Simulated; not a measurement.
MgPd, 2 atoms in the cell. Symmetry: Pm-3m, No. 221, cubic system. Conventional cell: a = 3.160 Å, b = 3.160 Å, c = 3.160 Å, α = 90.00°, β = 90.00°, γ = 90.00°. Around Pd (site symmetry m-3m) lie 8 Mg at 2.74 Å. Mg (site symmetry m-3m) is surrounded by 8 Pd at 2.74 Å. 

| Quantity | Value |
| --- | --- |
| Program | unnamed code |
| Task | relaxation of cell and atoms |
| Functional | PBE |
| Potentials or basis | built-in PAW |
| Cutoff | 420 eV (not typed: the program's choice for these potentials) |
| k mesh | 8 × 8 × 8 |
| Occupations | fermi-dirac, width 0.05 eV |
| Spin | no spin polarisation |
| Target pressure (GPa) | 0 |

Potentials or basis: built-in PAW.

Command:

```bash
$ dft run input.yaml --threads 2 --pin off --max-ram 5632MiB --backend cpu --events-out ev --progress --plain --runs-dir out
```

Hardware: 2 threads of Arm Neoverse V2 (shared host).

Q: How long does it take, and how much memory?

A: Wall time 2.5 s on 2 threads of Arm Neoverse V2, with other jobs on the host, peak memory 0.29 GiB. Counts: scf iterations 24, plane waves 619, k points 35, bands 18, ion steps 4.
